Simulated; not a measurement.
**ThIn3 under changes of volume**

One of the cells (31.116 Å³/atom); the others are scaled copies at fixed shape and fractional positions:

```
Th In
1.0
     4.99285    0.00000    0.00000
     0.00000    4.99285    0.00000
     0.00000    0.00000    4.99285
Th In
1 3
Direct
  0.00000 0.00000 0.00000
  0.50000 0.50000 0.00000
  0.50000 0.00000 0.50000
  0.00000 0.50000 0.50000
```

```yaml
Program: an electronic-structure code
Functional: PBE
Potentials_or_basis: built-in PAW
Cutoff: "420 eV (not typed: the program's choice for these potentials)"
k_mesh: 6 × 6 × 6
Occupations: fermi-dirac, width 0.05 eV
Spin: no spin polarisation
```

```tsv
volume (Å³/atom)	energy over the lowest point (meV/atom)	pressure (GPa)
29.286	0.00	-4.8
29.896	?	?
30.506	42.74	-6.3
31.116	67.97	-6.9
31.726	95.33	-7.4
32.336	124.52	-7.9
```

Problem. What does the run at 29.896 Å³/atom give?

Solution. Energy over the lowest point 19.96 meV/atom; pressure -5.6 GPa.

Worked out: A Birch-Murnaghan fit of order 3 (a polynomial in V^(-2/3)) to the other rows has no minimum within the range. It gives 19.96 meV/atom at 29.896 Å³/atom, against the run's 19.96, and -dE/dV = -5.6 GPa, against -5.6.

Energies are extrapolated to zero smearing.

Timing: 6 timed runs behind this (PBE single point; inputs of 4 atoms) took 1.9 to 2.9 s of wall time each (median 2.3 s), on 2 threads of Arm Neoverse V2. Launch command: `dft run input.yaml --threads 2 --pin off --max-ram 5120MiB --backend cpu --events-out ev --progress --plain --runs-dir out`. The hosts were shared, so the times are rough. The program was a development build.
